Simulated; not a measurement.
# Al$_{2}$O$_{3}$: a vibration from a frozen displacement

Theory: DFT LDA, scalar-relativistic, plane waves, PAW. The runs took a 420 eV cutoff, a Γ-centred 6×6×6 mesh and Gaussian smearing (0.05 eV). No spin polarisation. Energies are free energies at this smearing, counted from the undisturbed cell; pressure is positive in compression.

Zero of the scan (relaxed at this level; this form isn't the usual structure):

```
Al O
1.0
     2.38566    1.37736    4.43090
    -2.38566    1.37736    4.43090
     0.00000   -2.75473    4.43090
Al O
4 6
Direct
  0.00000 0.00000 0.00000
  0.50000 0.50000 0.50000
  0.69367 0.69367 0.69367
  0.30633 0.30633 0.30633
  0.39552 0.10868 0.72085
  0.89132 0.27915 0.60448
  0.27915 0.60448 0.89132
  0.72085 0.39552 0.10868
  0.10868 0.72085 0.39552
  0.60448 0.89132 0.27915
```

Every O atom is moved by x along the Cartesian unit vector (0.935, -0.047, -0.351); the cell and all other atoms stay fixed. The cell's volume is 87.36 Å³; the moved atoms weigh 95.994 u together and the others 107.926 u. Some rows repeat others by symmetry and weren't run.

| x (Å) | ΔE (meV/cell) | total force on the moved atoms along the move (eV/Å) | pressure (GPa) |
| --- | --- | --- | --- |
| -0.5000 | 10575.76 | 61.4287 | 51.4952 |
| -0.4375 | 7279.73 | 44.8976 | 37.1249 |
| -0.3750 | 4873.19 | 32.7203 | 25.9412 |
| -0.3125 | 3125.47 | 23.6380 | 17.2906 |
| -0.2500 | 1872.98 | 16.7457 | 10.7077 |
| -0.1875 | 1000.47 | 11.3847 | 5.8699 |
| -0.1250 | 428.38 | 7.0593 | 2.5572 |
| -0.0625 | 104.71 | 3.3760 | 0.6249 |
| 0.0000 | 0.00 | 0.0000 | -0.0100 |
| 0.0625 | 104.71 | -3.3760 | 0.6249 |
| 0.1250 | 428.38 | -7.0593 | 2.5572 |
| 0.1875 | 1000.47 | -11.3847 | 5.8699 |
| 0.2500 | 1872.98 | -16.7457 | 10.7077 |
| 0.3125 | 3125.47 | -23.6380 | 17.2906 |
| 0.3750 | 4873.19 | -32.7203 | 25.9412 |
| 0.4375 | 7279.73 | -44.8976 | 37.1249 |
| 0.5000 | 10575.76 | -61.4287 | 51.4952 |

**Question.** What frequency belongs to this motion?

**Answer.** The force constant is k = −dF/dx = 54.016 eV/Å², from the parabola through x = -0.0625, 0 and 0.0625. In every cell the moved atoms swing against the rest, so the mass is μ = m₁m₂/(m₁ + m₂) = 50.805 u, and ν̃ = 521.5 cm⁻¹ × √(|k|/μ) = 538 cm⁻¹. The pattern needn't be a normal mode: ν̃² is then a weighted mean of the squared nonzero frequencies at the zone centre of this cell, taken without macroscopic field, so it lies between the lowest and the highest of them.

**Question.** How far does the harmonic law reach?

**Answer.** At x = -0.500 Å, kx²/2 = 6751.96 meV against the computed 10575.76 meV (+56.6 %): the well stiffens in this direction at large amplitude.

**Question.** The pressure changes with x². What does that say about the frequency under compression?

**Answer.** With E = k(V)x²/2, k ∝ V^(−2γ) and x scaling with the cell as V^(1/3), P − P0 = −∂E/∂V = (2γ − 2/3) ΔE/V. At x = 0.1250 Å, V(P − P0) = 87.36 × 2.56716 / 160.2 eV = 1399.73 meV and ΔE = 428.38 meV, so γ = 1/3 + V(P − P0)/(2ΔE) = 1.97. This is the Grüneisen parameter of the motion under uniform scaling of the cell: shrinking the cell evenly by 1 % in volume raises the frequency by about 1.97 %.

Timing: 9 of the runs behind this (LDA single point; inputs of 10 atoms) took 2.8 to 15 s of wall time each (median 13 s), on 2 threads of AMD EPYC 7R43 (Zen 3) or virtual AMD Turin (Zen 5). Launch command: `dft run input.yaml --threads 2 --pin off --max-ram 5120MiB --backend cpu --events-out ev --progress --plain --runs-dir out`. The hosts were shared, and the program was a development build.
